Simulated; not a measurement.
# CdCl$_{2}$: frozen-core PAW against all-electron methods

```
Cd Cl
1.0
     1.92673    1.11240    5.81921
    -1.92673    1.11240    5.81921
     0.00000   -2.22479    5.81921
Cd Cl
1 2
Direct
  0.00000 0.00000 0.00000
  0.75000 0.75000 0.75000
  0.25000 0.25000 0.25000
```

Atom numbers follow the list: Cd1, Cl2, Cl3.

The conventional cell has a = 3.853 Å, b = 3.853 Å, c = 17.458 Å, α = 90.00°, β = 90.00°, γ = 120.00°. Cd (atom 1) is surrounded by 6 Cl at 2.66 Å. Cl (atom 2) has 3 Cd at 2.66 Å as nearest neighbours.

The cell is COD entry 1011332, as deposited and not checked against the literature; nothing was relaxed. It is an old determination, and later ones may differ.

Levels of theory: DFT, PBEsol, PAW with the program's default frozen-core files, scalar-relativistic; DFT, PBEsol, all-electron LAPW, scalar-relativistic.

For PAW: a Γ-centred 8×8×8 k mesh, Fermi–Dirac smearing of 0.02 eV, cutoff 420 eV, no spin polarisation; the PAW files were made with PBE, and the program remakes their frozen cores for this functional. LAPW targets a basis error of 1 meV/atom. The runs share mesh, smearing and spin set-up. Plane-wave (PAW) pressures include the program's estimate of the Pulay term.

Stress and pressure are positive in compression.

Levels count from the top of the valence band.

PAW results:

```json
{"quantity": "pressure (GPa)", "PAW": "-1.44"}
{"quantity": "stress xx (GPa)", "PAW": "-1.55"}
{"quantity": "stress zz (GPa)", "PAW": "-1.21"}
{"quantity": "force on Cl2, z (eV/Å)", "PAW": "-0.327"}
{"quantity": "band gap (eV)", "PAW": "3.261"}
{"quantity": "highest filled level at S2 (eV)", "PAW": "-0.376"}
{"quantity": "lowest empty level at S2 (eV)", "PAW": "5.064"}
{"quantity": "highest filled level at L (eV)", "PAW": "-0.379"}
{"quantity": "lowest empty level at L (eV)", "PAW": "4.832"}
{"quantity": "highest filled level at H2 (eV)", "PAW": "-0.353"}
{"quantity": "lowest empty level at H2 (eV)", "PAW": "5.035"}
```

(1) What does full-potential LAPW give for the same quantities?

## Answers

(1) 
```
                       quantity    LAPW
                 pressure (GPa)   -1.43
                stress xx (GPa)   -1.54
                stress zz (GPa)   -1.20
         force on Cl2, z (eV/Å)  -0.325
                  band gap (eV)   3.264
highest filled level at S2 (eV)  -0.376
  lowest empty level at S2 (eV)   5.065
 highest filled level at L (eV)  -0.379
   lowest empty level at L (eV)   4.833
highest filled level at H2 (eV)  -0.353
  lowest empty level at H2 (eV)   5.036
```

Cost: of two timed runs behind this (inputs of 3 atoms), the shorter needed 19 s of wall time and the longer 27 s, on one thread of Intel Xeon 6975P-C (Granite Rapids). Launch command: `dft run input.yaml --threads 1 --pin off --max-ram 4096MiB --backend cpu --events-out ev --progress --plain --runs-dir out`. The hosts were shared, so the times are rough. The program was a development build.
